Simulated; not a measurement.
The crystal of CaAs2O6 (P-31m), relaxed at this level, has 11.94 Å³/atom and a gap on the mesh of 3.40 eV:

Space group P-31m (No. 162). a = 4.907 Å, b = 4.907 Å, c = 5.152 Å, α = 90.00°, β = 90.00°, γ = 120.00°
```
atom site symmetry x y z
  Ca    1a      -3.m  0.0000  0.0000  0.0000
  As    2d       3.2  0.3333  0.6667  0.5000
   O    6k       ..m  0.3772  0.3772  0.7034
```

Cells of 9 atoms of this composition were thrown in at random at the volumes given and pushed apart as soft spheres, like charges further apart, which can already order a small cell. Each cell was relaxed without symmetry on coarser meshes and computed once more; the crystal stands on its own mesh of 6×6×6. All numbers below come from an electronic-structure code, DFT PBE, scalar-relativistic, plane waves, PAW.

Settings: cutoff 420 eV, Γ-centred mesh 4×5×5 on the computed 9-atom cell, Gaussian smearing of 0.02 eV; no spin polarisation. Other cells take the settings in the table.

The relaxation ran on 2×2×2 (shifted) k points with a smearing of 0.1 eV.

Where do the relaxations end?

One draw a row:

```
start V/V(crystal) E − E(crystal) (meV/atom) final V/V(crystal) gap on mesh (eV) space group at 0.1 Å  k mesh P (GPa) largest force (eV/Å)
              1.00                        352               1.191              2.50                    P1   4×5×5      0.1                  0.22
              1.00                          0               1.001              3.39                 P-31m   5×5×5      0.0                  0.01
              1.08                        402               1.516              2.89                    P1   4×5×4      0.1                  0.09
```

An odd mesh misses points on the zone edge, so a gap read on it can be too wide.

Cost: 6 runs of about 13 core-minutes in all (earlier runs that led there not counted), on Intel Xeon Platinum 8259CL (Skylake/Cascade Lake) (shared hosts).